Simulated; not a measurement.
## CsI at 32 GPa: from Born charge to LO–TO splitting and polaron coupling

The calculation used DFT PBEsol, scalar-relativistic, plane waves, PAW. Settings: 420 eV plane-wave cutoff, Γ-centred 6×6×6 mesh, fixed occupations. No spin polarisation. Phonons by linear response, acoustic sum rule imposed.

The cell, relaxed at 32 GPa:
```cif
data_structure
_symmetry_space_group_name_H-M 'Fm-3m'
_symmetry_Int_Tables_number 225
_cell_length_a 6.2079
_cell_length_b 6.2079
_cell_length_c 6.2079
_cell_angle_alpha 90.000
_cell_angle_beta 90.000
_cell_angle_gamma 90.000
_cell_volume 239.24
loop_
_atom_site_label
_atom_site_type_symbol
_atom_site_symmetry_multiplicity
_atom_site_Wyckoff_symbol
_atom_site_fract_x
_atom_site_fract_y
_atom_site_fract_z
_atom_site_occupancy
Cs1 Cs 4 a 0.00000 0.00000 0.00000 1
I1 I 4 b 0.50000 0.00000 0.00000 1
```

Spin–orbit coupling is left out, which matters for heavy elements. Other phases may be more stable at this pressure.

Linear response gives ν_TO = 171.7 cm⁻¹, Born charges ±1.305 e (positive on Cs) and ε∞ = 5.067. The primitive cell holds 59.810 Å³, and the masses are 132.905 and 126.904 amu.

Task: Find ν_LO and the static dielectric constant.

Result: The long-wave field adds a restoring force: ω_LO² − ω_TO² = Z*²e²/(ε_vac ε∞ μV). In these units ν_LO² − ν_TO² = 4.92064×10⁷ Z*²/(μ V ε∞) cm⁻², with μ = m₁m₂/(m₁ + m₂) = 64.918 amu: 4260 cm⁻². So ν_LO = √(171.7² + 4260) = 183.7 cm⁻¹, and the run gives 183.7. Lyddane–Sachs–Teller then gives ε0 = ε∞ (ν_LO/ν_TO)² = 5.80, against 5.80 in the run (it forms both from the same three quantities, so the match checks the arithmetic only). Between ν_TO and ν_LO the dielectric function is negative and an undamped crystal reflects fully: a reststrahlen band from 54.4 to 58.2 μm.

Task: What do the Clausius–Mossotti polarisability and the Szigeti charge come to?

Result: With the Lorentz local field, α = (3V/4π)(ε∞ − 1)/(ε∞ + 2) = 8.22 Å³ for the pair, and e_S = 3Z*/(ε∞ + 2) = 0.55 e. The Born charge includes the electrons' response to the dipole's own local field, and e_S takes that enhancement out. The Lorentz field assumes point-like polarisable ions, a poor picture once ε∞ is this large, since the electron clouds then overlap or are shared, so both numbers are formal here.

Task: How strongly does a slow electron couple to the LO mode?

Result: For one isotropic parabolic band, Fröhlich's constant is α_F = (1/ε∞ − 1/ε0) √(m* Ry/ħω_LO), with Ry = 13.606 eV, ħω_LO = 22.8 meV and m* in free-electron masses: α_F = 0.0249 × 24.44 × √m* = 0.61 √m*. The band mass isn't part of this run; for m* = 0.1, 0.3 and 1 it gives 0.19, 0.33, 0.61. In weak coupling the polaron lies α_F ħω_LO below the band edge (8 meV at m* = 0.3) with a mass m*(1 + α_F/6); past α_F of about 5 or 6 that expansion fails. A semilocal functional's ε∞ tends to be too large, which taken alone lowers α_F.

This rock-salt form isn't the usual stable structure of the compound at low pressure.

The PBEsol phonon run behind this took 37 s of wall time on one thread (processor not recorded). The program was a development build.
